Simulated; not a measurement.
# ScAg, space group Pm-3m: a test of the smearing width

Computed with the DFT code, driven from Python.

Input file `scag.extxyz`:
```text
2
Lattice="3.412 0.0 0.0 0.0 3.412 0.0 0.0 0.0 3.412" Properties=species:S:1:pos:R:3 pbc="T T T"
Sc    1.70600000    1.70600000    1.70600000
Ag    0.00000000    0.00000000    0.00000000
```

Interactive session:
```pycon
>>> import dft as az
>>> from tabulate import tabulate
>>> config = {
...     "functional": "pbesol",
...     "scf_tol": 1e-07,
... }
>>> crystal = az.Crystal.from_extxyz("scag.extxyz")
>>> crystal.resolved().tree()["lattice"]
((3.412, 0.0, 0.0), (0.0, 3.412, 0.0), (0.0, 0.0, 3.412))
>>> job = (
...     crystal.calculation()
...     .kpoints(6)
...     .functional(config["functional"])
...     .scf(tolerance=config["scf_tol"])
... )
>>> rows = []
>>> for value in [0.25, 0.15, 0.1, 0.05, 0.025]:
...     r = job.occupations("methfessel_paxton", width=value).run(threads=1).report
...     rows.append((value, r["free_energy_ev"] / len(r["lattice"]["sites"]), r["n_iterations"], r["n_kpoints"]))
...
DeckWarning: basis.ecutwfc = 420 eV, auto-derived from the records' recommended cutoffs: set by Sc (normal level)
>>> print(tabulate(rows, headers=["width (eV)", "F/atom (eV)", "iterations", "k-points"], floatfmt=".4f", tablefmt="grid"))
+--------------+---------------+--------------+------------+
|   width (eV) |   F/atom (eV) |   iterations |   k-points |
+==============+===============+==============+============+
|       0.2500 |    -4817.0976 |            6 |         20 |
+--------------+---------------+--------------+------------+
|       0.1500 |    -4817.0986 |            6 |         20 |
+--------------+---------------+--------------+------------+
|       0.1000 |    -4817.0987 |            6 |         20 |
+--------------+---------------+--------------+------------+
|       0.0500 |    -4817.0983 |            5 |         20 |
+--------------+---------------+--------------+------------+
|       0.0250 |    -4817.0982 |            5 |         20 |
+--------------+---------------+--------------+------------+
>>> for row in rows[:-1]:
...     shift = 1000 * (row[1] - rows[-1][1])
...     print(f"{row[0]}: {shift:+.2f} meV/atom" + ("  (within 1 meV)" if abs(shift) < 1 else ""))
...
0.25: +0.54 meV/atom  (within 1 meV)
0.15: -0.40 meV/atom  (within 1 meV)
0.1: -0.52 meV/atom  (within 1 meV)
0.05: -0.17 meV/atom  (within 1 meV)
```

Going from 0.025 to 0.25 eV changes F by +0.5 meV an atom. This scheme is built to cancel the term in the square of the width, so the shifts stay small and are partly the mesh's error.

Reading the output:
- No spin polarisation was allowed.
- For a metal this k-point mesh is coarse: on a finer one energies can move by several to tens of meV an atom and pressures by half a GPa or more, differences at one mesh by less.
- The narrowest width needs the finest mesh, so the last row is no converged reference.
- The structure is a deposited one; some such entries were measured under pressure or heat, so a shift against it needn't be the functional's error alone.
- Warnings are shown shortened and without file and line.
- Run time: 4.5 s on 1 thread of Arm Neoverse V1, with other jobs on the host, peak memory 0.35 GiB.
